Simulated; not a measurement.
**CsAu: course of a relaxation**

All numbers below come from DFT LDA, scalar-relativistic, plane waves, PAW. (420 eV cutoff, 8×8×8 k-mesh, Gaussian smearing of 0.02 eV, no spin polarisation)

What was changed: uniaxial strain along a, with b, c and atoms relaxed: +1.0 %.

Spin–orbit coupling is left out, which can shift energies with elements as heavy as these.

Command:

```bash
dft run input.yaml --threads 1 --pin off --max-ram 2560MiB --backend cpu --events-out ev --progress --plain --runs-dir out
```

Input:

```yaml
crystal:
  lattice:
    - [4.0876460506, 0.0, 0.0]
    - [0.0, 4.0370563717, 0.0]
    - [0.0, 0.0, 4.0370563717]
  atoms:
    - { symbol: Cs, position: [0.5, 0.5, 0.5] }
    - { symbol: Au, position: [0.0, 0.0, 0.0] }
basis:
  ecutwfc: 420
kpoints:
  mp_grid: { grid: [8, 8, 8] }
hamiltonian:
  xc: lda
scf:
  occupations: { method: gaussian, width: 0.02 }
output:
  forces: true
  stress: true
  eigenvalues: true
relax:
  adjacent_minimum: "off"
  f_tol: 0.008
  max_steps: 40
  cell: { stress_tol: 0.015, fix: [a, angles] }
```

F is the free energy. Steps run on the plane waves of an earlier cell, but the last one, and at times one on the way, on a freshly chosen basis, so a repeated geometry can differ a little in energy. The held parts of the cell keep their stress, so P needn't end at zero.

Steps:

```
step F − F(1) (eV) largest force component (eV/Å) V (Å³/atom) P (GPa)
   1         0.0000                           0.000       33.310    -0.14
   2        -0.0001                           0.000       33.247    -0.10
   3        -0.0001                           0.000       33.160    -0.04
   4        -0.0001                           0.000       33.160    -0.04
```

Relaxed structure:

```cif
data_structure
_symmetry_space_group_name_H-M 'P 1'
_symmetry_Int_Tables_number 1
_cell_length_a 4.0876
_cell_length_b 4.0280
_cell_length_c 4.0280
_cell_angle_alpha 90.000
_cell_angle_beta 90.000
_cell_angle_gamma 90.000
_cell_volume 66.32
loop_
_atom_site_label
_atom_site_type_symbol
_atom_site_fract_x
_atom_site_fract_y
_atom_site_fract_z
_atom_site_occupancy
Cs1 Cs 0.50000 0.50000 0.50000 1
Au1 Au 0.00000 0.00000 0.00000 1
```

The structure is tetragonal, space group P4/mmm (No. 123). Conventional cell: a = 4.028 Å, b = 4.028 Å, c = 4.088 Å, α = 90.00°, β = 90.00°, γ = 90.00°. Cs (site symmetry 4/mmm) is surrounded by 8 Au at 3.51 Å and 6 Cs at 4.03 to 4.09 Å. Au (site symmetry 4/mmm) has 8 Cs at 3.51 Å and 6 Au at 4.03 to 4.09 Å as nearest neighbours.

The run converged. Time: 9.3 s on 1 thread of Intel(R) Xeon(R) 6975P-C (Granite Rapids), with other jobs on the host, peak memory 0.41 GiB.